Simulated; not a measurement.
# YbI2 (P-3m1): a series of runs

Aim: see how the results for YbI2 move with the level of theory and the settings. Levels: r2SCAN, PBE. Tasks: single point, equation of state, phonons.

All numbers are computed with an electronic-structure code; they aren't measurements. Logs are shortened: lines on timing, memory, paths and dates and some standing lists are left out, and cuts for length are marked.

### Step 1. The crystal as given

It takes space group P-3m1 (No. 164, trigonal). Conventional cell: a = 4.496 Å, b = 4.496 Å, c = 7.697 Å, α = 90.00°, β = 90.00°, γ = 120.00°. Yb (site symmetry -3m) is surrounded by 6 I at 3.15 Å. Around I (site symmetry 3m) lie 3 Yb at 3.15 Å.

The cell comes from a database or a generator and needn't be the stable form of this composition.

### Step 2. Single point, r2SCAN, collinear spin, ferromagnetic start, 42.21 Å³/atom (volume scaled by 0.94)

input.yaml

```yaml
crystal:
  lattice:
    - [4.4039234473, 0.0, 0.0]
    - [-2.2019617237, 3.8139095817, 0.0]
    - [0.0, 0.0, 7.5399056255]
  atoms:
    - { symbol: Yb, position: [0.0, 0.0, 0.0], spin: 1.0 }
    - { symbol: I, position: [0.6666666667, 0.3333333333, 0.230881] }
    - { symbol: I, position: [0.3333333333, 0.6666666667, 0.769119] }
hamiltonian:
  xc: r2scan
  pseudopotentials: { kind: paw }
magnetization:
  spin_polarized: true
kpoints:
  mp_grid: { grid: [7, 7, 4] }
scf:
  occupations: { method: fermi_dirac, width: 0.05 }
output:
  forces: true
  stress: true
  eigenvalues: true
```

Potentials or basis: built-in PAW.

Command:

```console
$ dft run input.yaml --threads 2 --pin off --max-ram 5632MiB --backend cpu --events-out ev --progress --plain --runs-dir out
```

What it wrote:

```text
Warning: where an SCF of this run starts from atoms to list the orders of its open shells, Yb (site 0, from 0) starts with 0.44 μB on its 4f shell and 0.44 μB on its 5d shell, in the place of the 1.00 μB that the deck gives it: its open shells can hold no more by Hund's first rule. To start from spheres of the given moment, type scf.initial_density.shell_occupations: []
Warning: RAYON_NUM_THREADS=2 ignored (pool sized by the plan → 2); use --threads N
Engine: dft, x86_64-unknown-linux-gnu
Pseudopotentials: kind: paw
Pseudopotential: Yb, paw, valence charge 24, recommended cutoff 500 eV (meta_gga), Yb.paw
Pseudopotential: I, paw, valence charge 17, recommended cutoff 500 eV (meta_gga), I.paw
Functional definition: r2SCAN
  parameter k0 = 0.174
  parameter k1 = 0.065
  parameter a1 = 4.9479
  exchange = r2scan_x(k0 = k0, k1 = k1, a1 = a1)
  correlation = r2scan_c
Crystal: 3 atoms, lattice volume = 126.642 Å³
Basis set: ecut = 500 eV, 3171 PW (Γ), exchange–correlation on 144×144×240 points (64 copies of the dense FFT grid, shifted against one another)
Bands: 36, of which v1, the nominal top of the filled ones, is band 29 counted from 1 (28 counted from 0)
Symmetry: 12 space group operations
Space group: P-3m1 (ITA 164), of the structure as read, at distance tolerance 5.0e-5 Å
Magnetic group: BNS 164.85 (UNI 1315), of the structure as read, at distance tolerance 5.0e-5 Å
k-points: 28 of 196
Non-local potential: Yb, projectors of the file, l = 0: 3, l = 1: 2, l = 2: 2, l = 3: 3
Non-local potential: I, projectors of the file, l = 0: 2, l = 1: 2, l = 2: 2, l = 3: 2
PAW form: soft (Blöchl's): semilocal exchange-correlation on the pseudo side does not see the compensation charge
PAW frozen core: Yb, regenerated for the run's functional (the file was generated under x = pbe(κ = 0.804, μ = 0.2195149727645171), c = pbe(β = 0.06672455060314922))
PAW frozen core: I, regenerated for the run's functional (the file was generated under x = pbe(κ = 0.804, μ = 0.2195149727645171), c = pbe(β = 0.06672455060314922))
PAW one-centre angular grid: Yb, 2702 points (default); XC on 160 Gauss nodes
PAW one-centre angular grid: I, 590 points (default); XC on 160 Gauss nodes
Initial density: superposition of atomic densities (chi_scale 0.1, normalization cell)
Starting moments: Σ|m| = 1 μB on 1 of 3 sites
Initial wavefunctions: pseudopotential atomic-orbital guess
Functional: x = r2scan, c = r2scan; τ floored in thin density (d = 2e-4 eV/Å³)
iter 1 solved again at ethr=8.48e-4 eV; its pass at ethr=3.10e-3 eV (dr2=4.92e-1 eV) is discarded
SCF iter   1: F=—  HF=-28866.496188 eV  |F-HF|=—  |Δ(HF+E_count)|=         —  Δρ=2.21e-2 (↑1.33e-2 ↓2.21e-2)  dr2=4.91e-1  dr2_τ=3.35e-3  dr2_m=2.89e-1  M=0.174 μB ∫|m|=0.227 μB  β_m=0.37  ethr=8.48e-4  ⟨swp⟩=3.0  Hψ=11879  notcnv=0
Mixer restart at iter 1: flushing history
preconditioner: auto → Resta (q_TF=auto, 2.395 Å⁻¹)  ε∞=7.8  [insulator: Δε(μ)=0.208 eV  Ē_g=6.925 eV  σ=0.050 eV  W_gap=0.64  n_scr=34 (ndim 8)  ℏωp=18.1 eV  f_vac=0.201  D(μ)=2.35/eV (n_scr^D=10)  ε∞_Penn≈7.8]
spin=Collinear: Resta preconditioning applied to the charge; magnetization (m = ρ↑ − ρ↓) channel mixes plain (no charge-response kernel on spin).
[... 11 lines left out ...]
SCF iter  13: F=—  HF=-28867.130839 eV  |F-HF|=—  |Δ(HF+E_count)|=   4.95e-6  Δρ=2.75e-5 (↑1.74e-5 ↓2.75e-5)  dr2=2.34e-6  dr2_τ=9.04e-9  dr2_m=7.23e-8  M=-0.000 μB ∫|m|=0.000 μB  β_m=0.30  ethr=4.65e-9  ⟨swp⟩=2.0  Hψ=4066  notcnv=0  defer=87  κ⁻¹=4.3e-6(r=8)
SCF iter  14: F=—  HF=-28867.130840 eV  |F-HF|=—  |Δ(HF+E_count)|=   9.94e-7  Δρ=1.41e-5 (↑1.41e-5 ↓1.33e-5)  dr2=5.08e-7  dr2_τ=3.25e-9  dr2_m=8.41e-8  M=0.000 μB ∫|m|=0.000 μB  β_m=0.30  ethr=4.03e-9  ⟨swp⟩=2.0  Hψ=3646  notcnv=0  defer=87  κ⁻¹=4.6e-6(r=8)
SCF iter  15: F=—  HF=-28867.130839 eV  |F-HF|=—  |Δ(HF+E_count)|=   5.41e-7  Δρ=1.26e-5 (↑1.15e-5 ↓1.26e-5)  dr2=6.71e-7  dr2_τ=2.27e-9  dr2_m=6.36e-9  M=0.000 μB ∫|m|=0.000 μB  β_m=0.30  ethr=8.75e-10  ⟨swp⟩=3.0  Hψ=4032  notcnv=0  defer=87  κ⁻¹=1.7e-6(r=8)
SCF iter  16: F=—  HF=-28867.130840 eV  |F-HF|=—  |Δ(HF+E_count)|=   9.00e-7  Δρ=8.16e-6 (↑7.49e-6 ↓8.16e-6)  dr2=2.34e-7  dr2_τ=1.27e-9  dr2_m=1.95e-9  M=0.000 μB ∫|m|=0.000 μB  β_m=0.30  ethr=8.75e-10  ⟨swp⟩=3.0  Hψ=4018  notcnv=0  defer=87  κ⁻¹=3.7e-6(r=8)
iter 17 did not close the SCF: its close was put off for a magnetic moment that had not settled (scf_convergence_deferred on its scf_iter line)
SCF iter  17: F=-28867.130840 eV  HF=-28867.130840 eV  |F-HF|=1.02e-10  |Δ(HF+E_count)|=   1.63e-8  Δρ=2.28e-6 (↑1.55e-6 ↓2.28e-6)  dr2=8.67e-9  dr2_τ=9.18e-11  dr2_m=1.57e-9  M=0.000 μB ∫|m|=0.000 μB  β_m=0.30  ethr=1.72e-10  ⟨swp⟩=11.8  Hψ=11230  notcnv=0  κ⁻¹=3.4e-6(r=8)
iter 18 did not close the SCF: its close was put off for a magnetic moment that had not settled (scf_convergence_deferred on its scf_iter line)
SCF iter  18: F=-28867.130840 eV  HF=-28867.130840 eV  |F-HF|=4.11e-9  |Δ(HF+E_count)|=   2.14e-9  Δρ=1.35e-6 (↑1.15e-6 ↓1.35e-6)  dr2=7.49e-9  dr2_τ=4.67e-11  dr2_m=3.90e-10  M=-0.000 μB ∫|m|=0.000 μB  β_m=0.30  ethr=1.50e-11  ⟨swp⟩=2.2  Hψ=7019  notcnv=0  κ⁻¹=5.5e-6(r=8)
SCF iter  19: F=-28867.130840 eV  HF=-28867.130840 eV  |F-HF|=2.15e-10  |Δ(HF+E_count)|=   1.75e-9  Δρ=2.90e-7 (↑2.90e-7 ↓2.75e-7)  dr2=3.37e-10  dr2_τ=4.26e-12  dr2_m=2.61e-11  M=-0.000 μB ∫|m|=0.000 μB  ethr=1.29e-11  ⟨swp⟩=2.0  Hψ=6715  notcnv=0
SCF 1 converged in 19 iterations: F = -28867.130840 eV  dr2 = 3.37e-10
WARN: the starting moments were not kept: the SCF closed with an absolute magnetisation of 3.6e-6 μB, where they sum to 1 μB in size (1 site). That is at most 0.1 of that sum. Measured as dr2_m measures the in/out step, that magnetisation stands 1.2e-12 eV from none, at or under the dr2_threshold of 1.0e-7 eV: it is no larger than a step whose dr2_m would equal this threshold. The system may hold no moment; this SCF shows only that its start led to no more than that. To try another start: raise the starting moments (crystal.atoms[].spin, magnetization.per_species, magnetization.initial_magnetization, or on a non-collinear deck that types none of these the spinor_matrix: blocks that start its atoms; where the total moment is fixed, keep their sum and leave initial_magnetization as it is; typed ones take the place of any that the run laid by itself, positive ones on a crystal's lanthanoids without a Hubbard term where scf.initial_density.shell_occupations: [] is typed) or, if the notice of its spin-set hold's release reads "site moments contracting" or "site moments show no strong build", lengthen the hold (scf.mixing.spin_hold: { on: { confirm: 4 } }). Each may lead to a state that holds a moment. A second SCF, from the converged charge density, with the starting moments and any scf.initial_density.shell_occupations laid on it anew, would have followed, and was not run: the deck does not ask for one (magnetization.retry_lost_moments is false, the default). To let it run, set magnetization.retry_lost_moments: true and run the deck again, where that key's refused combinations let it; where memory then withholds it, that run's warning says so.
this state was not tested for a lower state beside it, because the mixer in use, unlike msr1, does not test its closes by its own steps (another_mixer; see scf.mixing.algorithm and scf.lower_state_search)
SCF converged after 19 iterations
Magnetization: -0.0000 μB (29.0000 up, 29.0000 down)
Absolute magnetization: 0.0000 μB (∫|ρ↑−ρ↓|, with the PAW one-centre terms)
Spin contamination: 0.0000 ħ² per cell (⟨S²⟩ above its minimum at these occupations)
Per-site moments (μB) at R_I (Å): [(-1.7698572557389172e-8, 1.2710961654225703), (7.28000560111265e-8, 1.2710961654225703), (7.280005588657122e-8, 1.2710961654225703)]
Free energy (F): -28867.130840 eV
Harris-Foulkes:  -28867.130840 eV  (|F-HF|=2.15e-10)
Internal energy: -28867.130806 eV  (E = F + TS)
E sigma→0 (E₀):  -28867.130823 eV
Entropy (-TS):   -0.000034 eV (-0.011 meV/atom)
Fermi energy:    8.274521 eV
--- Per-component energies (eV) ---
  E_band       = -874.947285
  E_kinetic    = 731.166248
  E_local      = -12724.395214  (includes V_loc(G=0)·N_el)
  E_nonlocal   = 377.057119
  E_hartree    = 5983.591365
  E_xc         = -401.899392
  E_vxc        = -507.339787  (∫ρ·V_xc dr)
  E_paw        = -17049.374795  (= ΣΔE_a)
  E_vpaw       = -748.992651  (= ΣTr[D̂ρ^β])
  E_aug_tail   = -0.000059  (compensation charges beyond the density's cutoff)
  E_vtau       = 30.373636  (kinetic-family band-sum trace: ∫τ·v_τ [+ j·A + Jᵃ·Aᵃ] dr)
  E_ewald      = -5784.271390
  E_core_change = 0.995312  (= ΣΔE_core)
  E_smearing   = -0.000034  (= −TS)
  E_closure    = 0.000000  (closes the sum)
  Σ components = -28867.130840   (vs F -28867.130840, Δ=0.00e0)
--- Forces (eV/Å), atoms counted from 1 ---
  atom   1  Yb    -0.00000000     0.00000000     0.00000000
  atom   2  I      0.00000000    -0.00000000     0.30108231
  atom   3  I     -0.00000000     0.00000000    -0.30108231
  max |Σ_I F_I| component: 5.78e-19 eV/Å
--- Stress (GPa, compression-positive) ---
        1.174766      -0.000000       0.000000
       -0.000000       1.174766      -0.000000
        0.000000      -0.000000       1.053222
  P = ⅓ Tr σ = 1.1343 GPa (11.343 kbar)
--- Band table (eV; the first three rows and the last of 56) ---
  k-point 0 ↑: bands = ["-45.5979", "-39.7627", "-39.7627", "-39.7626", "-39.7626", "-39.7553", "-39.7553", "-39.7550", "-39.7550", "-39.7514", "-39.7513", "-17.5472", "-17.4998", "-17.4998", "-7.3662", "-6.8330", "1.8350", "3.4891", "3.4891", "4.2140", "4.2968", "4.2968", "7.5755", "7.5977", "7.5977", "7.6281", "7.6925", "7.7062", "7.7062", "9.4452", "9.9738", "9.9738", "10.0722", "10.6790", "11.6588", "11.6588"]
  k-point 1 ↑: bands = ["-45.5978", "-39.7627", "-39.7627", "-39.7626", "-39.7626", "-39.7553", "-39.7553", "-39.7550", "-39.7550", "-39.7514", "-39.7513", "-17.5472", "-17.4998", "-17.4998", "-7.3394", "-6.8665", "2.0208", "3.5035", "3.5035", "3.8755", "4.2756", "4.2756", "7.5735", "7.5980", "7.5980", "7.6281", "7.6772", "7.7044", "7.7044", "9.6376", "9.9560", "9.9560", "10.4046", "10.8079", "11.7595", "11.7595"]
  k-point 2 ↑: bands = ["-45.5979", "-39.7628", "-39.7628", "-39.7626", "-39.7626", "-39.7553", "-39.7553", "-39.7550", "-39.7550", "-39.7514", "-39.7513", "-17.5472", "-17.4998", "-17.4998", "-7.3083", "-6.9043", "2.2850", "3.4753", "3.5188", "3.5188", "4.2536", "4.2536", "7.5719", "7.5982", "7.5982", "7.6281", "7.6676", "7.7026", "7.7026", "9.6849", "9.9385", "9.9385", "10.7832", "11.3628", "11.8726", "11.8726"]
  k-point 27 ↓: bands = ["-45.5969", "-39.7626", "-39.7625", "-39.7625", "-39.7622", "-39.7552", "-39.7552", "-39.7551", "-39.7549", "-39.7511", "-39.7511", "-17.5575", "-17.5378", "-17.5224", "-6.8135", "-6.8059", "2.1215", "2.4617", "2.7321", "3.2043", "3.5300", "3.6213", "7.5739", "7.5814", "7.5859", "7.5915", "7.6094", "7.6119", "7.6247", "10.0750", "10.1661", "11.1664", "11.6079", "12.3131", "12.3386", "12.5779"]
```

It took 30 s on 2 threads of Intel Xeon Platinum 8375C at 2.90GHz (Ice Lake), shared host; peak memory 0.98 GiB.

Results:

```yaml
Free_energy: -28867.1308 eV
Pressure: 1.1 GPa
Largest_force: 0.301 eV/Å
Band_gap_on_the_k_mesh: 1.00 eV, indirect (least direct gap 1.04 eV)
Net_moment: 0.00 μB per cell
Absolute_moment: 0.00 μB per cell
```

Caveat: the magnetic or orbital state may not be the lowest; odd divisions of the mesh miss points on the zone boundary, where band edges often lie, so the gap on the mesh can be too wide; spin-orbit coupling is left out, which moves the levels of the heavy elements; without U or exact exchange the f levels are misplaced, which can shift volumes; the PAW data sets come from PBE, with cores solved anew for the run's functional, which leaves a small shift of forces and pressure; the starting moments weren't kept.

### Step 3. Single point, r2SCAN, collinear spin, ferromagnetic start, 43.11 Å³/atom (volume scaled by 0.96)

Edit input.yaml of step 2 so:

```diff
@@ -2,5 +2,5 @@
   lattice:
-    - [4.4039234473, 0.0, 0.0]
-    - [-2.2019617237, 3.8139095817, 0.0]
-    - [0.0, 0.0, 7.5399056255]
+    - [4.4349380146, 0.0, 0.0]
+    - [-2.2174690073, 3.8407689848, 0.0]
+    - [0.0, 0.0, 7.593005302]
   atoms:
@@ -22 +22,5 @@
   eigenvalues: true
+  write_density: true
+  write_potential: true
+  elf: true
+  volumetric_format: npy
```

Potentials or basis: built-in PAW.

Command:

```console
$ dft run input.yaml --threads 2 --pin off --max-ram 5632MiB --backend cpu --events-out ev --progress --plain --runs-dir out
```

Run time: 38 s. Hardware: 2 threads of Intel Xeon Platinum 8375C at 2.90GHz (Ice Lake), shared host; peak memory 0.95 GiB.

Results (log left out):

```yaml
Free_energy: -28867.1451 eV
Pressure: 0.6 GPa
Largest_force: 0.184 eV/Å
Band_gap_on_the_k_mesh: 1.04 eV, indirect (least direct gap 1.08 eV)
Net_moment: 0.00 μB per cell
Absolute_moment: 0.00 μB per cell
```

Caveat: the magnetic or orbital state may not be the lowest; odd divisions of the mesh miss points on the zone boundary, where band edges often lie, so the gap on the mesh can be too wide; spin-orbit coupling is left out, which moves the levels of the heavy elements; without U or exact exchange the f levels are misplaced, which can shift volumes; the PAW data sets come from PBE, with cores solved anew for the run's functional, which leaves a small shift of forces and pressure; the starting moments weren't kept.

### Step 4. Single point, r2SCAN, collinear spin, ferromagnetic start, 44.01 Å³/atom (volume scaled by 0.98)

Edit input.yaml of step 3 so:

```diff
@@ -2,5 +2,5 @@
   lattice:
-    - [4.4349380146, 0.0, 0.0]
-    - [-2.2174690073, 3.8407689848, 0.0]
-    - [0.0, 0.0, 7.593005302]
+    - [4.4655247605, 0.0, 0.0]
+    - [-2.2327623803, 3.8672578838, 0.0]
+    - [0.0, 0.0, 7.6453725106]
   atoms:
@@ -22,5 +22 @@
   eigenvalues: true
-  write_density: true
-  write_potential: true
-  elf: true
-  volumetric_format: npy
```

Command:

```console
$ dft run input.yaml --threads 2 --pin off --max-ram 5632MiB --backend cpu --events-out ev --progress --plain --runs-dir out
```

Run time: 30 s. Hardware: 2 threads of Intel Xeon Platinum 8375C at 2.90GHz (Ice Lake), shared host; peak memory 0.99 GiB.

Results (log left out):

```yaml
Free_energy: -28867.1504 eV
Pressure: 0.1 GPa
Largest_force: 0.075 eV/Å
Band_gap_on_the_k_mesh: 1.08 eV, indirect (least direct gap 1.12 eV)
Net_moment: 0.00 μB per cell
Absolute_moment: 0.00 μB per cell
```

Caveat: the magnetic or orbital state may not be the lowest; odd divisions of the mesh miss points on the zone boundary, where band edges often lie, so the gap on the mesh can be too wide; spin-orbit coupling is left out, which moves the levels of the heavy elements; without U or exact exchange the f levels are misplaced, which can shift volumes; the PAW data sets come from PBE, with cores solved anew for the run's functional, which leaves a small shift of forces and pressure; the starting moments weren't kept.

### Step 5. Single point, r2SCAN, collinear spin, ferromagnetic start, 44.91 Å³/atom

Edit input.yaml of step 4 so:

```diff
@@ -2,5 +2,5 @@
   lattice:
-    - [4.4655247605, 0.0, 0.0]
-    - [-2.2327623803, 3.8672578838, 0.0]
-    - [0.0, 0.0, 7.6453725106]
+    - [4.4956981404, 0.0, 0.0]
+    - [-2.2478490702, 3.8933887973, 0.0]
+    - [0.0, 0.0, 7.697032]
   atoms:
```

Command:

```console
$ dft run input.yaml --threads 2 --pin off --max-ram 5632MiB --backend cpu --events-out ev --progress --plain --runs-dir out
```

It took 32 s on 2 threads of Intel Xeon Platinum 8375C at 2.90GHz (Ice Lake), shared host; peak memory 1 GiB.

Results (log left out):

| Item | Value |
| --- | --- |
| Free energy | -28867.1477 eV |
| Pressure | -0.4 GPa |
| Largest force | 0.025 eV/Å |
| Band gap on the k mesh | 1.12 eV, indirect (least direct gap 1.15 eV) |
| Net moment | 0.00 μB per cell |
| Absolute moment | 0.00 μB per cell |

Caveat: the magnetic or orbital state may not be the lowest; odd divisions of the mesh miss points on the zone boundary, where band edges often lie, so the gap on the mesh can be too wide; spin-orbit coupling is left out, which moves the levels of the heavy elements; without U or exact exchange the f levels are misplaced, which can shift volumes; the PAW data sets come from PBE, with cores solved anew for the run's functional, which leaves a small shift of forces and pressure; the starting moments weren't kept.

### Step 6. Single point, r2SCAN, collinear spin, ferromagnetic start, 45.81 Å³/atom (volume scaled by 1.02)

Edit input.yaml of step 5 so:

```diff
@@ -2,5 +2,5 @@
   lattice:
-    - [4.4956981404, 0.0, 0.0]
-    - [-2.2478490702, 3.8933887973, 0.0]
-    - [0.0, 0.0, 7.697032]
+    - [4.5254718435, 0.0, 0.0]
+    - [-2.2627359217, 3.9191735805, 0.0]
+    - [0.0, 0.0, 7.7480072074]
   atoms:
@@ -22 +22,5 @@
   eigenvalues: true
+  write_density: true
+  write_potential: true
+  elf: true
+  volumetric_format: npy
```

Potentials or basis: built-in PAW.

Command:

```console
$ dft run input.yaml --threads 2 --pin off --max-ram 5632MiB --backend cpu --events-out ev --progress --plain --runs-dir out
```

Wall time 40 s (2 threads of Intel Xeon Platinum 8375C at 2.90GHz (Ice Lake), shared host); peak memory 1 GiB.

It converged, with:

```
Free energy            : -28867.1377 eV
Pressure               : -0.8 GPa
Largest force          : 0.118 eV/Å
Band gap on the k mesh : 1.16 eV, indirect (least direct gap 1.19 eV)
Net moment             : 0.00 μB per cell
Absolute moment        : 0.00 μB per cell
```

Caveat: the magnetic or orbital state may not be the lowest; odd divisions of the mesh miss points on the zone boundary, where band edges often lie, so the gap on the mesh can be too wide; spin-orbit coupling is left out, which moves the levels of the heavy elements; without U or exact exchange the f levels are misplaced, which can shift volumes; the PAW data sets come from PBE, with cores solved anew for the run's functional, which leaves a small shift of forces and pressure; the starting moments weren't kept.

### Step 7. Single point, r2SCAN, collinear spin, ferromagnetic start, 46.70 Å³/atom (volume scaled by 1.04)

Edit input.yaml of step 6 so:

```diff
@@ -2,5 +2,5 @@
   lattice:
-    - [4.5254718435, 0.0, 0.0]
-    - [-2.2627359217, 3.9191735805, 0.0]
-    - [0.0, 0.0, 7.7480072074]
+    - [4.5548588477, 0.0, 0.0]
+    - [-2.2774294238, 3.9446234727, 0.0]
+    - [0.0, 0.0, 7.7983203523]
   atoms:
@@ -22,5 +22 @@
   eigenvalues: true
-  write_density: true
-  write_potential: true
-  elf: true
-  volumetric_format: npy
```

Command:

```console
$ dft run input.yaml --threads 2 --pin off --max-ram 5632MiB --backend cpu --events-out ev --progress --plain --runs-dir out
```

Wall time 37 s (2 threads of Intel Xeon Platinum 8375C at 2.90GHz (Ice Lake), shared host); peak memory 1 GiB.

It converged, with:

```yaml
Free_energy: -28867.1214 eV
Pressure: -1.1 GPa
Largest_force: 0.204 eV/Å
Band_gap_on_the_k_mesh: 1.20 eV, indirect (least direct gap 1.23 eV)
Net_moment: 0.00 μB per cell
Absolute_moment: 0.00 μB per cell
```

Caveat: the magnetic or orbital state may not be the lowest; odd divisions of the mesh miss points on the zone boundary, where band edges often lie, so the gap on the mesh can be too wide; spin-orbit coupling is left out, which moves the levels of the heavy elements; without U or exact exchange the f levels are misplaced, which can shift volumes; the PAW data sets come from PBE, with cores solved anew for the run's functional, which leaves a small shift of forces and pressure; the starting moments weren't kept.

(Continued in part 2 of 2.)
